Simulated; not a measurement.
**Al$_{2}$O$_{3}$: a faulty run and its cure**

The input below was meant for crystalline Al$_{2}$O$_{3}$, with r2SCAN, plane waves and PAW.

```yaml
crystal:
  lattice:
    - [1.500843248, 0.8665122532, 5.76671378]
    - [-1.500843248, 0.8665122532, 5.76671378]
    - [0.0, -1.7330245065, 5.76671378]
  atoms:
    - { symbol: Al, position: [0.80706128, 0.80706128, 0.80706128] }
    - { symbol: Al, position: [0.30673961, 0.30673961, 0.30673961] }
    - { symbol: O, position: [0.97182741, 0.97182741, 0.97182741] }
    - { symbol: O, position: [0.41787587, 0.41787587, 0.41787587] }
    - { symbol: O, position: [0.19349481, 0.19349481, 0.19349481] }
total_charge: -1
basis:
  ecutwfc: 500
kpoints:
  mp_grid: { grid: [12, 12, 12] }
hamiltonian:
  xc: r2scan
scf:
  occupations: { method: fixed }
output:
  forces: true
  stress: true
  eigenvalues: true
```

Command:

```bash
dft run input.yaml --threads 1 --pin off --max-ram 2560MiB --backend cpu --events-out ev --progress --plain --runs-dir out
```

Output, shortened:

```text
Error: inconsistent input (scf.occupations.method, magnetization): a σ = 0 step fill (method: fixed, or a smearing width below the step floor) cannot realise an odd electron count (25) without a locked total moment — the per-k integer fill puts the same N_el/2 bands in each spin channel …
```

Question: Which fault does the input hold?
A. Lattice vectors converted from bohr twice
B. Spin-orbit coupling without non-collinear spin
C. A total moment locked at a wrong value
D. A charge on a gapped cell under fixed occupations
E. A functional's name that the program doesn't know

Answer: D. An odd number of electrons can't fill whole bands in two equal spin channels. The cure is a smearing, or a spin lock.

Mended input, as a difference:

```diff
 scf:
-  occupations: { method: fixed }
+  occupations: { method: gaussian, width: 0.05 }
```

Result of the mended run: a pressure of 8.37 GPa, a largest force of 1.374 eV/Å, no gap.

The mended run took 17 s on 1 thread of Intel(R) Xeon(R) 6975P-C (Granite Rapids), on a shared host, peak memory 0.59 GiB.